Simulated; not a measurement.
# Cs under changes of volume

One of the cells (123.104 Å³/atom); the others are scaled copies at fixed shape and fractional positions:

```
Cs
1.0
     0.00000    3.94834    3.94834
     3.94834    0.00000    3.94834
     3.94834    3.94834    0.00000
Cs
1
Direct
  0.00000 0.00000 0.00000
```

This isn't the form of Cs at room conditions, which is bcc.

| Property | Result |
| --- | --- |
| Program | unnamed code |
| Functional | r2SCAN |
| Potentials or basis | all-electron LAPW, scalar-relativistic |
| Cutoff | 39 eV (chosen from the basis error) |
| Basis error allowed | 0.001 eV/atom |
| k mesh | 6 × 6 × 6 |
| Occupations | fermi-dirac, width 0.05 eV |
| Spin | no spin polarisation |

```csv
volume (Å³/atom),energy over the lowest point (meV/atom),pressure (GPa)
115.718,?,?
118.180,3.03,0.1
120.642,1.36,0.1
123.104,0.38,0.0
125.566,0.00,0.0
128.028,0.19,0.0
130.490,0.87,-0.1
```

**Question.** What does the run at 115.718 Å³/atom give?

**Answer.** Energy over the lowest point 5.42 meV/atom; pressure 0.2 GPa.

Worked out: A Birch-Murnaghan fit of order 3 (a polynomial in V^(-2/3)) to the other rows has its minimum at 125.94 Å³/atom with B0 = V·E''(V) = 1.8 GPa and B' = 4.3. It gives 5.45 meV/atom at 115.718 Å³/atom, against the run's 5.42, and -dE/dV = 0.2 GPa, against 0.2.

Energies are extrapolated to zero smearing.

Time and hardware: 7 timed runs behind this (r2SCAN single point) needed 1.9 to 2.2 s of wall time each (median 2.1 s), on one thread of Arm Neoverse V1. Launch command: `dft run input.yaml --threads 1 --pin off --max-ram 3072MiB --backend cpu --events-out ev --progress --plain --runs-dir out`. The hosts were shared with other jobs. The program was a development build.
